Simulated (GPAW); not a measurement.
# Ge (R-3) in GPAW: a series of runs

The runs below take Ge through band structure, equation of state, with PBEsol, LDA.

All numbers are computed with GPAW 26.7.0; they aren't measurements. Logs are shortened: lines on timing, memory, paths and dates and some standing lists are left out, and cuts for length are marked. The log counts tension as positive stress, the text compression.

## 1. Starting point

It takes space group R-3 (No. 148, trigonal). Conventional cell: a = 10.025 Å, b = 10.025 Å, c = 5.966 Å, α = 90.00°, β = 90.00°, γ = 120.00°. Ge (site symmetry 1) has 4 Ge at 2.50 to 2.54 Å as nearest neighbours. Ge (site symmetry 3) is surrounded by 4 Ge at 2.53 to 2.56 Å.

This isn't the form of Ge at room conditions, which is diamond.

## 2. Band structure, PBEsol

Input file run.py:

```python
from ase import Atoms
from ase.dft.bandgap import bandgap
from ase.io import write
from ase.units import GPa
from gpaw import GPAW, PW, setup_paths

setup_paths.insert(0, '.')

atoms = Atoms(['Ge', 'Ge', 'Ge', 'Ge', 'Ge', 'Ge', 'Ge', 'Ge'],
              cell=[[5.0124018495, 2.8939115571, 1.9886385167],
                    [-5.0124018495, 2.8939115571, 1.9886385167],
                    [0.0, -5.7878231142, 1.9886385167]],
              scaled_positions=[[0.278233, 0.469947, 0.97307],
                                [0.469947, 0.97307, 0.278233],
                                [0.97307, 0.278233, 0.469947],
                                [0.721767, 0.530053, 0.02693],
                                [0.530053, 0.02693, 0.721767],
                                [0.02693, 0.721767, 0.530053],
                                [0.285519, 0.285519, 0.285519],
                                [0.714481, 0.714481, 0.714481]],
              pbc=True)

calc = GPAW(mode=PW(600),
            xc='PBEsol',
            kpts={'size': (4, 4, 4), 'gamma': True},
            occupations={'name': 'fermi-dirac', 'width': 0.05},
            nbands=32,
            convergence={'density': 1e-05, 'energy': 1e-05},
            maxiter=150,
            txt='gpaw.txt')
atoms.calc = calc
energy = atoms.get_potential_energy()
forces = atoms.get_forces()
stress = atoms.get_stress()
calc.write('gs.gpw')
write('result.traj', atoms)
print(f'Energy: {energy:.6f} eV')
print('Forces (eV/A):')
print(forces.round(4))
print('Stress (GPa):', (stress / GPa).round(3))
print('Fermi level:', round(calc.get_fermi_level(), 4), 'eV')
print(f'Gap: {bandgap(calc)[0]:.4f} eV, direct: {bandgap(calc, direct=True)[0]:.4f} eV')

path = atoms.cell.bandpath('GPZQGFP1Q1LZ', npoints=80, eps=1e-4)
bs_calc = calc.fixed_density(kpts=path, symmetry='off', nbands=59,
                             convergence={'bands': 'CBM+6.0', 'eigenstates': 1e-6}, txt='bands.txt')
bs = bs_calc.band_structure()
bs.write('bs.json')
print(f'Gap on the path: {bandgap(bs_calc)[0]:.4f} eV')
```

Potentials or basis: PAW data sets generated in the run's folder for this functional, pw.

Started as:

```
$ gpaw-setup -f PBEsol Ge
$ OMP_NUM_THREADS=1 python run.py
```

gpaw.txt:

```text
__  _  _
 | _ |_)|_||  |
 |__||  | ||/\| - 26.7.0

Input parameters:
  mode=PW(ecut=600.0),
  convergence={'density': 1e-05, 'energy': 1e-05},
  kpts=MonkhorstPack(size=(4, 4, 4), gamma=True),
  maxiter=150,
  nbands=32,
  occupations=Occupations(name='fermi-dirac', width=0.05),
  xc=XC(name='PBEsol')

Diagonalizing LCAO Hamiltonian
Converting LCAO to pw mode

             Ge
                  Ge   Ge  Ge

         Ge  Ge   Ge
                       Ge

Atoms  # Å, Bohr magnetons
|   | symbol |         x |         y |        z |    initial magnetic moments |
|---|--------|-----------|-----------|----------|-----------------------------|
| 0 |     Ge | -0.960948 | -3.466790 | 3.422944 | ( 0.0000,  0.0000,  0.0000) |
| 1 |     Ge | -2.521855 |  2.565600 | 3.422944 | ( 0.0000,  0.0000,  0.0000) |
| 2 |     Ge |  3.482802 |  0.901190 | 3.422944 | ( 0.0000,  0.0000,  0.0000) |
| 3 |     Ge |  0.960948 |  3.466790 | 2.542972 | ( 0.0000,  0.0000,  0.0000) |
| 4 |     Ge |  2.521855 | -2.565600 | 2.542972 | ( 0.0000,  0.0000,  0.0000) |
| 5 |     Ge | -3.482802 | -0.901190 | 2.542972 | ( 0.0000,  0.0000,  0.0000) |
| 6 |     Ge |  0.000000 | -0.000000 | 1.703382 | ( 0.0000,  0.0000,  0.0000) |
| 7 |     Ge |  0.000000 | -0.000000 | 4.262533 | ( 0.0000,  0.0000,  0.0000) |

Unit cell  # Å
| periodic |         x |         y |        z |  lengths |     angles |
|----------|-----------|-----------|----------|----------|------------|
|      yes |  5.012402 |  2.893912 | 1.988639 | 6.119933 | 109.975398 |
|      yes | -5.012402 |  2.893912 | 1.988639 | 6.119933 | 109.975398 |
|      yes |  0.000000 | -5.787823 | 1.988639 | 6.119933 | 109.975398 |

Number of symmetries: 6
Symmetry operations  # r_c * U_cc + t_c -> r_c
|   | kind |            matrix            |
|---|------|------------------------------|
| 0 |  E   |  1, 0, 0,  0, 1, 0,  0, 0, 1 |
| 1 |  C3  |  0, 1, 0,  0, 0, 1,  1, 0, 0 |
| 2 |  C3  |  0, 0, 1,  1, 0, 0,  0, 1, 0 |
| 3 |  S6  |  0, 0,-1, -1, 0, 0,  0,-1, 0 |
| 4 |  S6  |  0,-1, 0,  0, 0,-1, -1, 0, 0 |
| 5 |  i   | -1, 0, 0,  0,-1, 0,  0, 0,-1 |

BZ-sampling:
  Number of BZ points: 64
  Number of IBZ points: 14

  Monkhorst-Pack size: [4, 4, 4]
  Monkhorst-Pack shift: [0.125, 0.125, 0.125]

K-points  # in reciprocal-cell coordinates
|     |                                coordinates |     weight |
|-----|--------------------------------------------|------------|
|   0 | (  0.00000000,   0.00000000,   0.00000000) | 0.01562500 |
|   1 | (  0.25000000,   0.00000000,  -0.25000000) | 0.09375000 |
|   2 | (  0.25000000,   0.00000000,   0.00000000) | 0.09375000 |
|   3 | (  0.25000000,   0.25000000,  -0.25000000) | 0.09375000 |
|   4 | (  0.25000000,   0.25000000,   0.00000000) | 0.09375000 |
|   5 | (  0.25000000,   0.25000000,   0.25000000) | 0.03125000 |
|   6 | (  0.50000000,   0.00000000,   0.00000000) | 0.04687500 |
|   7 | (  0.50000000,   0.00000000,   0.25000000) | 0.09375000 |
|   8 | (  0.50000000,   0.25000000,  -0.25000000) | 0.09375000 |
|   9 | (  0.50000000,   0.25000000,   0.00000000) | 0.09375000 |
| ... |                                            |            |
|  13 | (  0.50000000,   0.50000000,   0.50000000) | 0.01562500 |

Plane wave coefficients: 5786
Cutoff: 600.0 eV

Spin-components: 1 (collinear spins)
Bands:           32
Projectors:      40
Spin-degeneracy: 2
Datatype:        complex128

Parallelization:
  kpt:    1
  domain: 1
  band:   1

Density:
  Valence electrons: 32.0
  Components: 1
  Grid points: [35 35 35]
  Charge: 0.0  # |e|

Potential:
  Grid points: [35 35 35]

species:
  Ge:
    name:    Germanium
    Z:       32.0
    valence: 4
    core:    28
    charge:  0.0  # [|e|]
    compensation charges:
      type: gauss
      rc: 0.32  # [Å]
      lmax: 2
    cutoffs:
      filter: 1.77  # [Å]
      core: 3.42  # [Å]
    projectors
    | kind |    occ | energy [eV] | rcut [Å] |
    |------|--------|-------------|----------|
    |   4s |  2.000 |     -11.738 |    1.005 |
    |   4p |  2.000 |      -3.898 |    1.005 |
    |    s |        |      15.473 |    1.005 |
    |    p |        |      23.314 |    1.005 |
    |    d |        |       0.000 |    1.005 |

    Using partial waves for Ge as LCAO basis

Reference energy: -456446.079505  # eV

eigensolver:
[... 26 lines left out ...]
convergence criteria:
- Maximum integral of absolute [dens]ity change: 1e-05 electrons / valence electron
- Maximum [total energy] change in last 3 cyles: 1e-05 eV / valence electron
- Maximum integral of absolute [eigenst]ate change: 4e-08 eV^2 / valence electron
maximum number of iterations: 150

SCF iterations
|iter     | |      energy | eigst |  dens |
|---------|-|-------------|-------|-------|
|iter:   1| |  -38.620464 | -0.63 |       |
|iter:   2| |  -38.602046 | -2.96 | -0.98 |
|iter:   3| |  -38.456365 | -2.70 | -1.01 |
|iter:   4| |  -38.449190 | -3.83 | -1.63 |
|iter:   5| |  -38.448681 | -4.79 | -2.45 |
|iter:   6| |  -38.448696 | -6.34 | -2.98 |
|iter:   7| |  -38.448699c| -7.26 | -3.45 |
|iter:   8| |  -38.448698c| -8.09c| -4.11 |
|iter:   9| |  -38.448698c| -8.63c| -4.69 |
|iter:  10| |  -38.448698c| -9.36c| -5.27c|

Converged in 10 steps
Energy contributions relative to reference atoms: (reference = -456446.079505)

Energy contributions:
  Kinetic:          65.539601
  Coulomb:         -59.776195
  Zero:             -0.016131
  External:          0.000000
  Xc:              -44.193810
  Entropy:          -0.004327
  Spinorbit:         0.000000
  ----------------------------
  Free energy:     -38.450862
  Extrapolated:    -38.448698

dipole moment: (-0.000000, -0.000000, 0.001486)  # |e|*Ang

Fermi level: 6.018
Eigenvalues  # (at kpt = [0.000, 0.000, 0.000])
| band index |      eig [eV] | occ [0-2] |
|------------|---------------|-----------|
|          0 |        -6.479 |     2.000 |
|        ... |               |           |
|          8 |         1.797 |     2.000 |
|          9 |         1.797 |     2.000 |
|         10 |         2.412 |     2.000 |
|         11 |         2.720 |     2.000 |
|         12 |         2.720 |     2.000 |
|         13 |         4.989 |     2.000 |
[... 8 lines left out ...]
|         22 |        10.878 |     0.000 |
|         23 |        10.878 |     0.000 |
|        ... |               |           |
|         31 |        13.251 |     0.000 |

No gap
No difference between direct/indirect transitions

Forces  # eV/Ang
|        x |        y |        z |
|----------|----------|----------|
| -0.01898 | -0.02223 |  0.01664 |  # Ge   0
| -0.00976 |  0.02755 |  0.01664 |  # Ge   1
|  0.02874 | -0.00532 |  0.01664 |  # Ge   2
|  0.01898 |  0.02223 | -0.01664 |  # Ge   3
|  0.00976 | -0.02755 | -0.01664 |  # Ge   4
| -0.02874 |  0.00532 | -0.01664 |  # Ge   5
| -0.00000 |  0.00000 |  0.05392 |  # Ge   6
|  0.00000 |  0.00000 | -0.05392 |  # Ge   7

Stress tensor  # eV/Ang^3
|         x |         y |         z |
|-----------|-----------|-----------|
|  0.020368 |  0.000000 | -0.000000 |
|  0.000000 |  0.020368 | -0.000000 |
| -0.000000 | -0.000000 |  0.016925 |

# Writing to gs.gpw (mode='')
```

Run time: 5.1 min. Hardware: 1 thread of Arm Neoverse V2, shared host; peak memory 0.85 GiB.

What came out:

| Quantity | Value |
| --- | --- |
| Free energy | -38.4509 eV |
| Pressure | -3.1 GPa |
| Largest force | 0.054 eV/Å |
| Band gap along the path | none (metal or under the smearing width) |

Forces on the atoms (eV/Å):
```
Ge  -0.019 -0.022  0.017
Ge  -0.010  0.028  0.017
Ge   0.029 -0.005  0.017
Ge   0.019  0.022 -0.017
Ge   0.010 -0.028 -0.017
Ge  -0.029  0.005 -0.017
Ge   0.000  0.000  0.054
Ge   0.000  0.000 -0.054
```

Levels at the corners of the path, in eV from the Fermi level:
| point | band 14 | band 15 | band 16 | band 17 | band 18 | band 19 |
| --- | --- | --- | --- | --- | --- | --- |
| Γ | -1.03 | -1.03 | -0.57 | 1.47 | 1.83 | 1.83 |
| P | -1.28 | -0.58 | -0.58 | -0.03 | 1.32 | 1.55 |
| Z | -1.93 | 0.46 | 0.46 | 1.12 | 1.35 | 2.70 |
| Q | -1.95 | -1.95 | -1.72 | 1.67 | 2.15 | 2.15 |
| Γ | -1.03 | -1.03 | -0.57 | 1.47 | 1.83 | 1.83 |
| F | -1.45 | -1.33 | -0.87 | 0.68 | 0.85 | 1.60 |
| P1 | -1.28 | -0.58 | -0.58 | -0.03 | 1.32 | 1.55 |
| Q1 | -1.95 | -1.95 | -1.72 | 1.67 | 2.15 | 2.15 |
| L | -1.23 | -1.02 | -0.66 | -0.04 | 1.48 | 1.56 |
| Z | -1.93 | 0.46 | 0.46 | 1.12 | 1.35 | 2.70 |

## 3. Band structure, LDA

run.py: that of step 2 with these lines changed.

```diff
@@ -4,5 +4,3 @@
 from ase.units import GPa
-from gpaw import GPAW, PW, setup_paths
-
-setup_paths.insert(0, '.')
+from gpaw import GPAW, PW
 
@@ -23,3 +21,3 @@
 calc = GPAW(mode=PW(600),
-            xc='PBEsol',
+            xc='LDA',
             kpts={'size': (4, 4, 4), 'gamma': True},
```

Potentials or basis: the program's PAW data sets (release 1.2.1) made for this functional, pw.

Started as:

```
$ OMP_NUM_THREADS=1 python run.py
```

It took 5.2 min on 1 thread of Arm Neoverse V2, shared host; peak memory 0.85 GiB.

Results (log left out):

* Free energy: -40.4593 eV
* Pressure: -4.8 GPa
* Largest force: 0.107 eV/Å
* Band gap along the path: none (metal or under the smearing width)

Forces on the atoms (eV/Å):
```
Ge   0.026  0.002  0.076
Ge  -0.011 -0.023  0.076
Ge  -0.015  0.021  0.076
Ge  -0.026 -0.002 -0.076
Ge   0.011  0.023 -0.076
Ge   0.015 -0.021 -0.076
Ge   0.000  0.000  0.107
Ge   0.000  0.000 -0.107
```

Stress tensor (GPa, compression positive):
```
-4.98  0.00  0.00
 0.00 -4.98  0.00
 0.00  0.00 -4.43
```

Levels at the corners of the path, in eV from the Fermi level:
```csv
point,band 14,band 15,band 16,band 17,band 18,band 19
Γ,-1.01,-1.01,-0.56,1.46,1.82,1.82
P,-1.25,-0.56,-0.56,-0.04,1.27,1.56
Z,-1.90,0.47,0.47,1.07,1.29,2.69
Q,-1.91,-1.91,-1.69,1.65,2.15,2.15
Γ,-1.01,-1.01,-0.56,1.46,1.82,1.82
F,-1.43,-1.31,-0.85,0.69,0.84,1.64
P1,-1.25,-0.56,-0.56,-0.04,1.27,1.56
Q1,-1.91,-1.91,-1.69,1.65,2.15,2.15
L,-1.21,-0.99,-0.64,-0.04,1.51,1.53
Z,-1.90,0.47,0.47,1.07,1.29,2.69
```

## 4. Equation of state, LDA

Input file run.py:

```python
from ase import Atoms
from ase.eos import EquationOfState
from ase.io import Trajectory
from ase.units import GPa
from gpaw import GPAW, PW

atoms = Atoms(['Ge', 'Ge', 'Ge', 'Ge', 'Ge', 'Ge', 'Ge', 'Ge'],
              cell=[[5.0124018495, 2.8939115571, 1.9886385167],
                    [-5.0124018495, 2.8939115571, 1.9886385167],
                    [0.0, -5.7878231142, 1.9886385167]],
              scaled_positions=[[0.278233, 0.469947, 0.97307],
                                [0.469947, 0.97307, 0.278233],
                                [0.97307, 0.278233, 0.469947],
                                [0.721767, 0.530053, 0.02693],
                                [0.530053, 0.02693, 0.721767],
                                [0.02693, 0.721767, 0.530053],
                                [0.285519, 0.285519, 0.285519],
                                [0.714481, 0.714481, 0.714481]],
              pbc=True)

traj = Trajectory('eos.traj', 'w')
volumes, energies = [], []
for x in [0.94, 0.96, 0.98, 1.0, 1.02, 1.04, 1.06]:
    a = atoms.copy()
    a.set_cell(atoms.cell * x**(1 / 3), scale_atoms=True)
    calc = GPAW(mode=PW(600),
                xc='LDA',
                kpts={'size': (4, 4, 4), 'gamma': True},
                occupations={'name': 'fermi-dirac', 'width': 0.05},
                nbands=32,
                convergence={'density': 1e-05, 'energy': 1e-05},
                maxiter=150,
                txt=f'eos-{x:.2f}.txt')
    a.calc = calc
    energies.append(a.get_potential_energy(force_consistent=True))
    volumes.append(a.get_volume())
    p = -a.get_stress()[:3].mean() / GPa
    calc.write(f'eos-{x:.2f}.gpw')
    traj.write(a)
    print(f'{x:.2f} {volumes[-1]:10.4f} A^3 {energies[-1]:14.6f} eV {p:9.3f} GPa', flush=True)

v0, e0, B = EquationOfState(volumes, energies, eos='birchmurnaghan').fit()
print(f'V0 = {v0:.4f} A^3, E0 = {e0:.6f} eV, B0 = {B / GPa:.2f} GPa')
```

Potentials or basis: the program's PAW data sets (release 1.2.1) made for this functional, pw.

Started as:

```
$ OMP_NUM_THREADS=1 python run.py
```

The log of the run:

```text
__  _  _
 | _ |_)|_||  |
 |__||  | ||/\| - 26.7.0

Input parameters:
  mode=PW(ecut=600.0),
  convergence={'density': 1e-05, 'energy': 1e-05},
  kpts=MonkhorstPack(size=(4, 4, 4), gamma=True),
  maxiter=150,
  nbands=32,
  occupations=Occupations(name='fermi-dirac', width=0.05),
  xc=XC(name='LDA')

Diagonalizing LCAO Hamiltonian
Converting LCAO to pw mode

             Ge
                  Ge   Ge  Ge

         Ge  Ge   Ge
                       Ge

Atoms  # Å, Bohr magnetons
|   | symbol |         x |         y |        z |    initial magnetic moments |
|---|--------|-----------|-----------|----------|-----------------------------|
| 0 |     Ge | -0.947960 | -3.419936 | 3.376682 | ( 0.0000,  0.0000,  0.0000) |
| 1 |     Ge | -2.487771 |  2.530926 | 3.376682 | ( 0.0000,  0.0000,  0.0000) |
| 2 |     Ge |  3.435732 |  0.889010 | 3.376682 | ( 0.0000,  0.0000,  0.0000) |
| 3 |     Ge |  0.947960 |  3.419936 | 2.508603 | ( 0.0000,  0.0000,  0.0000) |
| 4 |     Ge |  2.487771 | -2.530926 | 2.508603 | ( 0.0000,  0.0000,  0.0000) |
[... 138 lines left out ...]
|iter:   8| |  -40.611993c| -7.45c| -4.18 |
|iter:   9| |  -40.611993c| -8.07c| -4.58 |
|iter:  10| |  -40.611993c| -8.88c| -5.42c|

Converged in 10 steps
Energy contributions relative to reference atoms: (reference = -456142.541714)

Energy contributions:
  Kinetic:          88.926395
  Coulomb:         -79.672132
  Zero:              0.001831
  External:          0.000000
  Xc:              -49.866142
  Entropy:          -0.003891
  Spinorbit:         0.000000
  ----------------------------
  Free energy:     -40.613938
  Extrapolated:    -40.611993

dipole moment: (0.000000, -0.000000, 0.001478)  # |e|*Ang

Fermi level: 6.285
Eigenvalues  # (at kpt = [0.000, 0.000, 0.000])
| band index |      eig [eV] | occ [0-2] |
|------------|---------------|-----------|
|          0 |        -6.541 |     2.000 |
|        ... |               |           |
|          8 |         1.899 |     2.000 |
|          9 |         1.899 |     2.000 |
|         10 |         2.518 |     2.000 |
|         11 |         2.839 |     2.000 |
|         12 |         2.839 |     2.000 |
|         13 |         5.209 |     2.000 |
[... 8 lines left out ...]
|         22 |        11.270 |     0.000 |
|         23 |        11.270 |     0.000 |
|        ... |               |           |
|         31 |        13.716 |     0.000 |

No gap
No difference between direct/indirect transitions

Stress tensor  # eV/Ang^3
|        x |        y |        z |
|----------|----------|----------|
| 0.015494 | 0.000000 | 0.000000 |
| 0.000000 | 0.015494 | 0.000000 |
| 0.000000 | 0.000000 | 0.012338 |

# Writing to eos-0.96.gpw (mode='')
```

It took 5.3 min on 1 thread of Arm Neoverse V2, shared host; peak memory 0.49 GiB.

What came out:

- Equilibrium volume: 20.13 Å³/atom (rough: see the caveat)
- Bulk modulus at fixed shape and positions: 79 GPa (rough)

Energy against volume, from the lowest point:
| volume (Å³/atom) | energy (meV/atom) |
| --- | --- |
| 20.336 | 0.00 |
| 20.769 | 4.18 |
| 21.202 | 12.17 |
| 21.635 | 23.51 |
| 22.067 | 37.79 |
| 22.500 | 54.65 |
| 22.933 | 73.78 |

Caveat: the minimum lies near or beyond the end of the volumes run; the cell was scaled at fixed shape and fractional positions, which overstates the stiffness of a crystal with free parameters, most of all of layers and chains.

## 5. The runs side by side

| task | level | potentials or basis | band path | band points | pressure (GPa) | largest force (eV/Å) |
| --- | --- | --- | --- | --- | --- | --- |
| band structure | PBEsol | PAW data sets generated in the run's folder for this functional, pw | GPZQGFP1Q1LZ | 80 | -3.1 | 0.05 |
| band structure | LDA | the program's PAW data sets (release 1.2.1) made for this functional, pw | GPZQGFP1Q1LZ | 80 | -4.8 | 0.11 |
| equation of state | LDA | the program's PAW data sets (release 1.2.1) made for this functional, pw | - | - | - | - |

Alike in all rows: no spin polarisation; cell as given; k mesh 4 × 4 × 4; cutoff (eV) 600; smearing fermi-dirac 0.05 eV.

Caveats: the minimum lies near or beyond the end of the volumes run (some runs); the cell was scaled at fixed shape and fractional positions, which overstates the stiffness of a crystal with free parameters, most of all of layers and chains (some runs).

Absolute energies hang on the potentials; compare differences alone.
